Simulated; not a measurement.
## Nb–Br: is NbBr5 on the hull?

Level of theory: DFT PBE, scalar-relativistic, plane waves, PAW. All cells share a 420 eV cutoff and Γ-centred k meshes spaced at most about 0.3 Å⁻¹ (2π included). No spin polarisation.

Formation energies are uncorrected and refer to the elements' standard structures at the same level. The references include crystalline Br.

These are static total energies at zero pressure. Weakly bound directions are ill-defined at this level, which has no dispersion term (Nb3Br8 R-3m, NbBr4 C2/m, NbBr5 P-1). The reference form of Br is held partly by dispersion forces, which this level lacks.

The table holds the lowest structure computed at each composition within 0.1 eV/atom of the hull, and the phase in question; other known phases may be missing.

```csv
phase,form,source,x(Br),ΔE_f (eV/atom)
Nb,element,-,0.0000,0.000
Nb3Br8,R-3m,"Materials Project, matches COD",0.7273,-0.947
NbBr4,C2/m,COD,0.8000,-0.923
NbBr5,P-1,COD,0.8333,?
Br,element,-,1.0000,0.000
```

**Question.** Below what formation energy would NbBr5 be stable against the other rows?

**Answer.** The lowest mixture at x = 0.8333 joins NbBr4 (x = 0.8000) and Br (x = 1.0000). The lever rule gives a share t = (0.8333 − 0.8000)/(1.0000 − 0.8000) = 0.167 of the atoms in Br, so the tie line stands at -0.923 + 0.167 × (0.000 − (-0.923)) = -0.769 eV/atom.

**Question.** What does the calculation give, and what follows?

**Answer.** The cell (P-1; a = 7.316 Å, b = 7.879 Å, c = 10.311 Å, α = 109.8°, β = 90.2°, γ = 116.3°) has -0.897 eV/atom, 128 meV/atom below the line. So it is stable against the phases computed.
